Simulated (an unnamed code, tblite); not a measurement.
## A script for NaCoO2 (GFN1-xTB)

These are simulated results from tblite 0.8.0, not measurements. The cell began as a database structure and was relaxed with r2SCAN in plane waves (unnamed code). It may be hypothetical. All runs are without spin polarisation, and a magnetic state may lie lower.

The symmetry is P6_3/mmc (No. 194, hexagonal); a = 2.876 Å, c = 10.416 Å in the conventional setting, 9.33 Å³ an atom. Na has 6 O at 2.32 Å; Co has 6 O at 1.93 Å; O has 3 Co at 1.93 Å and 3 Na at 2.32 Å.

tblite solves periodic systems at the zone centre alone, so the script builds a cluster of 4×4×1 conventional cells (128 atoms), which folds in a coarse mesh of k points.

run.py reads:

```python
import json
from ase import Atoms
from ase.build import make_supercell
from ase.units import Bohr, GPa, Hartree
from tblite.interface import Calculator

atoms = Atoms(['Na', 'Na', 'Co', 'Co', 'O', 'O', 'O', 'O'],
              cell=[[2.87618585, 0.0, 0.0], [-1.43809293, 2.49085001, 0.0], [0.0, 0.0, 10.41638006]],
              scaled_positions=[[0.666666667, 0.333333333, 0.25], [0.333333333, 0.666666667, 0.75], [0.0, 0.0, 0.5], [0.0, 0.0, 0.0], [0.333333333, 0.666666667, 0.405380087], [0.666666667, 0.333333333, 0.594619913], [0.666666667, 0.333333333, 0.905380087], [0.333333333, 0.666666667, 0.094619913]],
              pbc=True)
cluster = make_supercell(atoms, [[4, 0, 0], [0, 4, 0], [0, 0, 1]])
calc = Calculator('GFN1-xTB', cluster.numbers, cluster.positions / Bohr, lattice=cluster.cell[:] / Bohr, periodic=cluster.pbc)
calc.set('temperature', 0.02 / Hartree)
calc.set('max-iter', 150)
res = calc.singlepoint()
levels = res.get('orbital-energies') * Hartree
nv = round(res.get('orbital-occupations').sum() / 2)
cells = len(cluster) // len(atoms)
out = {'energy_per_cell': res.get('energy') * Hartree / cells, 'homo': levels[nv - 1], 'lumo': levels[nv],
       'stress': (-res.get('virial') * Hartree / cluster.get_volume() / GPa).tolist(), 'charges': res.get('charges')[:len(atoms)].tolist(), 'electrons': 2 * nv / cells}
json.dump(out, open('results.json', 'w'))
for key, value in out.items():
    print(key, value)
```

Command: `python run.py`.

The log:

```
------------------------------------------------------------
  cycle        total energy    energy error   density error
------------------------------------------------------------
      1     -396.6534410753  -3.9641112E+02   1.1458312E+00
      2     -385.5012414041   1.1152200E+01   8.6783609E-01
      3     -408.3009932556  -2.2799752E+01   4.9275154E-01
      4     -415.6795555039  -7.3785622E+00   2.9860103E-01
      5     -425.4364593439  -9.7569038E+00   9.3304369E-02
      6     -425.8649940091  -4.2853467E-01   5.0594400E-02
      7     -426.0103793398  -1.4538533E-01   1.9977204E-02
      8     -426.0207627245  -1.0383385E-02   1.3872499E-03
      9     -426.0209438964  -1.8117186E-04   5.4730582E-04
     10     -426.0209849418  -4.1045422E-05   5.9118263E-04
     11     -426.0209934713  -8.5294959E-06   6.1306147E-04
     12     -426.0210087744  -1.5303144E-05   1.1233065E-04
     13     -426.0210094106  -6.3617131E-07   1.9801853E-05
------------------------------------------------------------

energy_per_cell -724.5388838476273
homo -11.14745786029988
lumo -9.496476156906256
stress [[-1.562173332075997, 0.0006994374741655644, 7.664864151812522e-06], [0.0006994374741658237, -1.5613658878967276, -2.744084560998211e-05], [7.664864151913906e-06, -2.7440845610043862e-05, -4.12622446013276]]
charges [0.5071266793501739, 0.5071553448021888, 0.6040372594352668, 0.6040290358396923, -0.555602959633799, -0.5556095553639304, -0.555606694242363, -0.5556007394141114]
electrons 44.0
```

The cycle table is in hartree for the whole cluster, and the lines after it are in eV (the energy for one cell). The printed stress is in GPa and positive in compression, and the pressure is its mean diagonal.

GFN1-xTB gives a gap of 1.65 eV. On the same cell, plane-wave PBE (unnamed code, 12×12×4 k points and the special points) gives a gap of 0.93 eV and r2SCAN a gap of 1.72 eV; on shared hosts these took about 10 and 22 core-seconds on the 8-atom cell. Semilocal gaps usually lie below measured ones. xTB was fitted to molecules, so gaps, charges and pressures of solids can be far off, and the gap also depends on the size of the cluster.

The same script was run on cells scaled at fixed shape and fractional coordinates:

```tsv
volume (Å³/atom)	energy (meV/atom)	pressure (GPa, positive in compression)	gap (eV)
8.21	57.6	21.72	2.22
8.77	7.9	7.53	1.91
9.33	0.0	-2.42	1.65
9.89	21.5	-9.46	1.44
10.45	63.9	-14.51	1.26
```

A Birch-Murnaghan fit puts the minimum at 9.17 Å³/atom, 1.7 % below the given cell, with a bulk modulus of 151 GPa at fixed shape.

xTB was fitted mostly to molecules, and a small cluster samples few k points, so gaps, pressures and kinks along a curve can be far from a solid's.
